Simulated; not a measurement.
Cu3Pd: convergence with smearing width

Cu3Pd:

```xyz
4
Lattice="3.6970 0.0000 0.0000 0.0000 3.6970 0.0000 0.0000 0.0000 3.6590" Properties=species:S:1:pos:R:3 pbc="T T T"
Pd    0.0000    0.0000    0.0000
Cu    1.8485    1.8485    0.0000
Cu    1.8485    0.0000    1.8295
Cu    0.0000    1.8485    1.8295
```

- Program: an electronic-structure code
- Task: convergence study
- Functional: r2SCAN
- Potentials or basis: built-in PAW
- Cutoff: 500 eV (not typed: the program's choice for these potentials)
- k mesh: 6 × 6 × 6
- Occupations: cold, width 0.3 eV
- Spin: spin-orbit coupling, no magnetisation

These are the settings of the first run; the series varies smearing width, with any setting tied to it.

Hardware: 2 threads of Arm Neoverse V1, on a shared host.

**Question.** The values tried are 0.3 eV, 0.2 eV, 0.15 eV, 0.1 eV, 0.05 eV, 0.025 eV, 0.01 eV, 0.005 eV, loosest first. From which on does the energy stay within 1 meV/atom of the tightest run that finished?

**Answer.** From 0.15 eV on.

| smearing width | energy less the tightest run, at zero smearing (meV/atom) | pressure (GPa) | SCF cycles | CPU time (s) | peak memory (GiB) |
| --- | --- | --- | --- | --- | --- |
| 0.3 eV | -4.14 | -1.66 | 13 | 130 | 0.83 |
| 0.2 eV | -1.45 | -1.68 | 13 | 130 | 0.83 |
| 0.15 eV | -0.68 | -1.72 | 13 | 130 | 0.83 |
| 0.1 eV | -0.19 | -1.78 | 13 | 130 | 0.83 |
| 0.05 eV | -0.08 | -1.85 | 13 | 130 | 0.83 |
| 0.025 eV | -0.03 | -1.84 | 15 | 150 | 0.83 |
| 0.01 eV | 0.00 | -1.84 | 13 | 130 | 0.83 |
| 0.005 eV | 0.00 | -1.83 | 15 | 140 | 0.83 |

Against the tightest run, the pressure stays within 0.1 GPa from 0.1 eV on. Narrower smearing needs a denser k mesh, so at a fixed mesh the narrowest width isn't the most accurate. The tightest run that finished is the yardstick and may itself not be fully converged.

Caveat, for the tightest run too: the PAW data sets come from PBE, with cores solved anew for the run's functional, which leaves a small shift of forces and pressure.
